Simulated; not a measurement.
**Which way does Na2S + K2Se ⇌ Na2Se + K2S run?**

Plane-wave DFT with scalar-relativistic PAW potentials, cutoff 420 eV, Γ-centred meshes chosen by cell and gap, Gaussian smearing with energies taken to zero width. Every cell was relaxed (cell and atoms) in a run of its own, within the symmetry of its start. Functional: PBE.

Total energies hold large constants for each element; a whole number of eV per atom of each element is taken off below, which cancels in a balanced reaction.

```tsv
compound	lowest structure computed	structures tried	V (Å³/atom)	gap on mesh (eV)	E (eV per formula unit, common shift removed)
Na2S	Fm-3m	3	23.60	2.45	-4.1430
K2Se	Fm-3m	5	38.71	2.09	-2.9749
Na2Se	Fm-3m	2	26.75	2.02	-4.1302
K2S	Fm-3m	3	34.63	2.32	-2.8595
```

**Question.** Work out the reaction energy at 0 K.

**Answer.** ΔE = E(Na2Se) + E(K2S) − E(Na2S) − E(K2Se) = 0.128 eV, or 12 kJ per mole of reaction (21 meV/atom). The left side is lower: Na takes S and K takes Se. The smaller cation ends with the smaller anion, the pairing that gives the greater sum of ionic lattice energies, which go as 1/(r₊ + r₋). All four are computed as solids; where they are solids at ordinary conditions entropy changes little. A lower structure that wasn't tried would shift the value, and mixed crystals may lie lower than either side.

Timing: 4 timed runs behind this (PBE cell relaxation; inputs of 3 atoms) needed 0.99 to 9 s of wall time each, on 1 to 4 threads of various AMD EPYC, Arm Neoverse and Intel Xeon processors. Launch command of the longest: `dft run input.yaml --threads 1 --pin off --max-ram 2560MiB --backend cpu --events-out ev --progress --plain --runs-dir out`. The hosts were shared with other jobs. The program was a development build.
